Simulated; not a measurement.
**RbSbF6: short molecular dynamics at 800 K**

Computed with DFT PBEsol, scalar-relativistic, plane waves, PAW. The runs took a 420 eV cutoff, a shifted (0.5, 0.5, 0.5 steps) 2×2×2 mesh and Fermi–Dirac smearing (0.069 eV). The mesh is coarse. No spin polarisation.

16 atoms, starting at 1.02 times the perfect crystal's volume (space group R-3, the cell as given, not relaxed at this level); Nosé–Hoover thermostat at 800 K, fixed cell; 37 steps of 2 fs. The run is short and not equilibrated.

First frame:

```xyz
16
Lattice="-3.7996 -2.1937 5.1201 3.7996 -2.1937 5.1201 0.0000 4.3874 5.1201" Properties=species:S:1:pos:R:3 pbc="T T T"
Rb    0.0000    0.0000    3.8401
Rb    0.0000    0.0000   11.5202
Sb    0.0000    0.0000    0.0000
Sb    0.0000    0.0000    7.6801
F    -0.4311    1.4784    8.8092
F     3.3685   -0.7152    6.2492
F     1.4959   -0.3659    8.8092
F    -2.3036   -2.5596    6.2492
F     1.0648   -3.2748    9.1110
F     1.0648    1.1126    6.5510
F     2.3036    2.5596    9.1110
F    -1.4959    0.3659    6.5510
F    -3.3685    0.7152    9.1110
F     0.4311   -1.4784    6.5510
F    -1.0648   -1.1126    8.8092
F    -1.0648    3.2748    6.2492
```

```yaml
Mean_temperature_over_the_second_half: 444 K
Mean_pressure_over_the_second_half_kinetic_part_included: 2.2 GPa
Mean_potential_energy_above_the_perfect_crystal_as_given_at_volume_ratio_1;_besides_heat_the_difference_comes_from_the_volume_2_%_larger_and_the_crystal's_own_forces_of_up_to_0.21_eV/Å_and_pressure_of_2.0_GPa;_its_own_run_had_another_smearing_without_effect_beside_its_gap: 47 meV/atom
Drift_of_the_conserved_energy_over_the_run: 0.15 meV/atom
Mean-square_drift_of_F_from_first_to_last_step_mean_shift_of_all_atoms_removed: 0.10 Å²
Mean-square_drift_of_Rb_from_first_to_last_step_mean_shift_of_all_atoms_removed: 0.04 Å²
Mean-square_drift_of_Sb_from_first_to_last_step_mean_shift_of_all_atoms_removed: 0.02 Å²
```

Pair distribution functions g(r), second half of the run, up to half the cell's height:

```csv
r (Å),F-F,F-Rb,F-Sb
1.65,0.0,0.0,0.0
1.75,0.0,0.0,0.1
1.85,0.0,0.0,12.8
1.95,0.0,0.0,14.2
2.05,0.0,0.0,0.8
2.15,0.0,0.0,0.0
2.25,0.0,0.0,0.0
2.35,0.1,0.0,0.0
2.45,0.4,0.0,0.0
2.55,2.4,1.2,0.0
2.65,3.3,0.7,0.0
2.75,2.8,1.5,0.0
2.85,2.4,4.0,0.0
2.95,1.2,3.2,0.0
```

Along the run (potential energy from its first value; pressure with the kinetic part):

```
t (fs) T (K)  ΔE_pot (meV/atom) P (GPa)
   0.0    800                0.0      0.9
   2.0    789                1.3      1.3
   4.0    753                5.8      1.7
   6.0    696               12.7      2.1
   8.0    629               20.9      2.4
  10.0    563               29.1      2.7
  12.0    509               35.7      2.8
  14.0    474               40.0      2.7
  16.0    459               41.9      2.5
  18.0    457               42.1      2.2
  20.0    460               41.7      1.8
  22.0    461               41.7      1.3
  24.0    452               42.9      0.9
  26.0    432               45.5      0.6
  28.0    402               49.3      0.3
  30.0    365               54.0      0.1
  32.0    326               59.1      0.0
  34.0    289               63.7      0.0
  36.0    260               67.4      0.0
  38.0    245               69.5      0.1
  40.0    247               69.5      0.2
  42.0    267               67.2      0.3
  44.0    305               62.8      0.5
  46.0    358               56.7      0.6
  48.0    420               49.6      0.8
  50.0    482               42.4      1.1
  52.0    538               36.2      1.4
  54.0    577               32.0      1.8
  56.0    596               30.5      2.2
  58.0    591               31.8      2.7
  60.0    565               35.7      3.2
  62.0    526               41.2      3.6
  64.0    486               46.9      4.0
  66.0    453               51.5      4.2
  68.0    437               54.2      4.2
  70.0    436               54.8      4.1
  72.0    447               54.1      3.8
  74.0    459               53.3      3.5
```

Cost: 1 run of about 3.8 core-minutes (earlier runs that led there not counted), on Arm Neoverse V2 (shared hosts).